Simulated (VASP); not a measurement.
A run of VASP 6.6.1 is set up as follows.

Contents of INCAR:

```
ALGO = Normal
EDIFF = 1E-7
ENCUT = 520
GGA = PE
ISIF = 2
ISMEAR = 0
LASPH = T
LCHARG = F
LREAL = F
LWAVE = F
NBANDS = 16
NELM = 100
PREC = Accurate
SIGMA = 0.02
```

Contents of KPOINTS:

```
k-points
0
Gamma
  8 8 6
```

POSCAR

```
MgSe
1.0
    2.6992511562      2.6992511562      0.0000000000
   -2.6992511562      2.6992511562      0.0000000000
    0.0000000000      0.0000000000      5.5758657608
Mg Se
2 2
Direct
    0.0000000000      0.0000000000      0.0000000000
    0.5000000000      0.5000000000      0.5000000000
    0.5000000000      0.5000000000      0.0000000000
    0.0000000000      0.0000000000      0.5000000000
```

Potentials or basis: VASP PAW PBE potentials, release 64 (Mg, Se).

Launch:

```bash
$ cat potpaw_PBE.64/Mg/POTCAR potpaw_PBE.64/Se/POTCAR > POTCAR
$ mpirun -np 1 vasp_std > vasp.out
```

Question: What does it give for the pressure?

Answer: 1.8 GPa.

Question: Estimate the band gap on the k mesh.

Answer: 1.66 eV.

Stress tensor (GPa, compression positive):
```
 2.79  0.00  0.00
 0.00  2.79  0.00
 0.00  0.00 -0.12
```

A k mesh can miss the band edges.

The PBE single point behind this (4 atoms in its input) took 36 s of wall time on one MPI rank of Intel Xeon Platinum 8488C (Sapphire Rapids). The host was shared, so the time is rough.
